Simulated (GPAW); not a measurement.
Runs of GPAW 26.7.0 on MnNi3. It takes space group Pm-3m (No. 221, cubic). The conventional cell has a = 3.593 Å, b = 3.593 Å, c = 3.593 Å, α = 90.00°, β = 90.00°, γ = 90.00°. Around Ni (site symmetry 4/mmm) lie 8 Ni at 2.54 Å and 4 Mn at 2.54 Å. Mn (site symmetry m-3m) has 12 Ni at 2.54 Å as nearest neighbours. 

```csv
task,level,U,k mesh,band path,band points,pressure (GPa),moment (μB)
band structure,PBEsol,-,6 × 6 × 6,"GXMGRX,MR",100,-11.3,4.76
single point,PBEsol,-,7 × 7 × 7,-,-,-11.6,(b)
band structure,PBEsol+U,Mn d U = 6 eV,6 × 6 × 6,"GXMGRX,MR",60,(a),5.80
band structure,PBEsol,-,6 × 6 × 6,"GXMGRX,MR",60,-11.3,4.76
band structure,PBEsol+U,Mn d U = 2 eV,6 × 6 × 6,"GXMGRX,MR",60,-5.9,5.20
```

Alike in all rows: potentials or basis PAW data sets generated in the run's folder for this functional, pw; spin collinear, ferromagnetic start; cell as given; cutoff (eV) 600; smearing fermi-dirac 0.05 eV.

Question: Fill in the values left out.

Answer: (a) 2.8; (b) 4.77.

Caveats: the stock nickel data set gives pressures a few GPa off other programs; the U is typed as a test and isn't derived for this compound (some runs).

Not every run made on this cell is shown here.

Wall times with 4 atoms in the input: PBEsol single point, 81 s; PBEsol+U band structure (2 runs), 2 to 2.1 min each; PBEsol band structure (2 runs), 2.3 to 4.7 min each. They ran on one thread of Arm Neoverse V2 or Intel Xeon 6975P-C (Granite Rapids). This isn't a like-for-like benchmark. The hosts were shared, so the times are rough.
